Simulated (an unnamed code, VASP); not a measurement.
One calculation of Ti3Te, two programs

INCAR

```
PREC = Accurate ; ENCUT = 520
EDIFF = 1E-6 ; ISMEAR = 0
SIGMA = 0.1 ; LREAL = False
LASPH = True ; NELM = 100
ALGO = Normal ; ISIF = 2
LWAVE = False ; LCHARG = False
GGA = PS ; NBANDS = 29
```

KPOINTS

```
regular mesh
0
Gamma
  10 10 10
```

POSCAR

```
Ti3Te
1.0
    4.1628456880      0.0000000000      0.0000000000
    0.0000000000      4.1628456880      0.0000000000
    0.0000000000      0.0000000000      4.1628456880
Ti Te
3 1
Direct
    0.0000000000      0.5000000000      0.5000000000
    0.5000000000      0.0000000000      0.5000000000
    0.5000000000      0.5000000000      0.0000000000
    0.0000000000      0.0000000000      0.0000000000
```

Input for the unnamed code:

```yaml
crystal:
  lattice:
    - [4.162845688, 0.0, 0.0]
    - [0.0, 4.162845688, 0.0]
    - [0.0, 0.0, 4.162845688]
  atoms:
    - { symbol: Ti, position: [0.0, 0.5, 0.5] }
    - { symbol: Ti, position: [0.5, 0.0, 0.5] }
    - { symbol: Ti, position: [0.5, 0.5, 0.0] }
    - { symbol: Te, position: [0.0, 0.0, 0.0] }
basis:
  ecutwfc: 420
kpoints:
  mp_grid: { grid: [10, 10, 10] }
hamiltonian:
  xc: pbesol
scf:
  occupations: { method: gaussian, width: 0.1 }
output:
  forces: true
  stress: true
  eigenvalues: true
```

Alike in both runs: task single point; functional PBEsol; k mesh 10 × 10 × 10; occupations gaussian, width 0.1 eV; no spin polarisation.

|  | VASP | unnamed code |
| --- | --- | --- |
| version | VASP 6.6.1 | unnamed code |
| potentials or method | VASP PAW PBE potentials, release 64 (Ti_sv, Te) | scalar-relativistic, plane waves, PAW |
| plane-wave cutoff (eV) | 520 | 420 |
| valence electrons in the cell | 42 | 52 |

|  | VASP | unnamed code | unnamed code less VASP |
| --- | --- | --- | --- |
| gap on the k mesh at the Fermi level (eV) | none | none | - |
| pressure (GPa) | -6.5 | -6.5 | -0.06 |

A gap of «none» marks a metal or a gap that the smearing closes. With one functional, cell and mesh, what is left measures potentials, basis and numerics. The two sets of potentials don't hold the same shells in valence.

Caveats: the PAW data sets were made with another functional, which shifts forces and pressure a little (VASP). Spin-orbit coupling is left out, which matters for the levels of Te.
